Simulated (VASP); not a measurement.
# AgI in VASP: one cell, several levels of theory

AgI, database structure, under +5.6 % equal strain in all directions is computed at one geometry. Runs: PBE, r2SCAN. The results are then set beside those of the unnamed code for the same cell.

Program: VASP 6.6.1. PAW datasets, plane waves. The values are computed, spin-unpolarised, and not measurements.

### 1 The cell

The cell comes from an earlier relaxation with r2SCAN in another program.

The symmetry is Fm-3m (No. 225, cubic); conventional cell a = 6.469 Å, 33.84 Å³ an atom. Ag has 6 I at 3.23 Å; I has 6 Ag at 3.23 Å.

As a file:

Space group Fm-3m (No. 225). a = 6.469 Å, b = 6.469 Å, c = 6.469 Å, α = 90.00°, β = 90.00°, γ = 90.00°
```tsv
atom	site	symmetry	x	y	z
Ag	4a	m-3m	0.0000	0.0000	0.0000
I	4b	m-3m	0.5000	0.0000	0.0000
```

### 2 PBE at this geometry

Input file INCAR:

```
ENCUT = 520.000000
SIGMA = 0.020000
EDIFF = 1.00e-07
GGA = PE
PREC = Accurate
IBRION = -1
ISIF = 2
ISMEAR = -1
NBANDS = 16
NELM = 120
NSW = 0
LASPH = .TRUE.
LCHARG = .TRUE.
LELF = .TRUE.
LWAVE = .FALSE.
LREAL = .FALSE.
```

Input file KPOINTS:

```
KPOINTS created by Atomic Simulation Environment
0
Gamma
8 8 8
0 0 0
```

Input file KPOINTS_OPT:

```
special points
7
Reciprocal
0.0000000000 0.0000000000 0.0000000000 1
0.5000000000 0.0000000000 0.5000000000 1
0.6250000000 0.2500000000 0.6250000000 1
0.3750000000 0.3750000000 0.7500000000 1
0.5000000000 0.5000000000 0.5000000000 1
0.5000000000 0.2500000000 0.7500000000 1
0.0000000000 0.0000000000 0.5000000000 1
```

Input file POSCAR:

```
Ag I
 1.0000000000000000
     0.0000000000000000    3.2346722512000001    3.2346722512000001
     3.2346722512000001    0.0000000000000000    3.2346722512000001
     3.2346722512000001    3.2346722512000001    0.0000000000000000
 Ag  I
   1   1
Cartesian
  0.0000000000000000  0.0000000000000000  0.0000000000000000
  3.2346722511999997  3.2346722511999997  3.2346722511999997
```

The run uses the recommended PBE PAW datasets (18 valence electrons a neutral cell).

Started as:

```console
> mpirun -np 1 vasp_std
```

### 3 r2SCAN at this geometry

Input file INCAR:

```
ENCUT = 520.000000
SIGMA = 0.010000
EDIFF = 1.00e-07
ALGO = Normal
METAGGA = R2SCAN
PREC = Accurate
IBRION = -1
ISIF = 2
ISMEAR = 0
NBANDS = 16
NELM = 120
NSW = 0
LASPH = .TRUE.
LCHARG = .FALSE.
LWAVE = .FALSE.
LREAL = .FALSE.
```

KPOINTS is that of step 2.

KPOINTS_OPT is that of step 2.

POSCAR is that of step 2.

Q: Predict the outcome of this session. Wanted: for each run, gap; pressure; the unnamed code: gap; the unnamed code: pressure.

The runs gave:

| level | gap (eV) | pressure (GPa) | unnamed code: gap (eV) | unnamed code: pressure (GPa) |
| --- | --- | --- | --- | --- |
| PBE | 0.92 | -3.45 | 0.92 | -3.42 |
| r2SCAN | 1.49 | -4.18 | 1.53 | -4.12 |

In words: The gap spans 0.92 eV (PBE) to 1.49 eV (r2SCAN). Spin-orbit coupling is left out, though the cell holds I (Z = 53); in an element this heavy it can shift bands and gaps by tenths of an eV. At this one volume the pressure spans -4.2 GPa (r2SCAN) to -3.4 GPa (PBE): PBE wants the largest cell and r2SCAN the smallest. The two programs agree on the gap within 0.05 eV, far less than the spread between functionals. The two codes have different PAW datasets and cutoffs. VASP's cell holds 18 valence electrons and the unnamed code's 36.

Wall times with 2 atoms in the input: PBE single point, 35 s; r2SCAN single point, 2.1 min. They ran on one MPI rank of Intel Xeon Platinum 8488C. The times give a sense of scale, and aren't a controlled comparison. The hosts were shared with other jobs, which can slow a run.
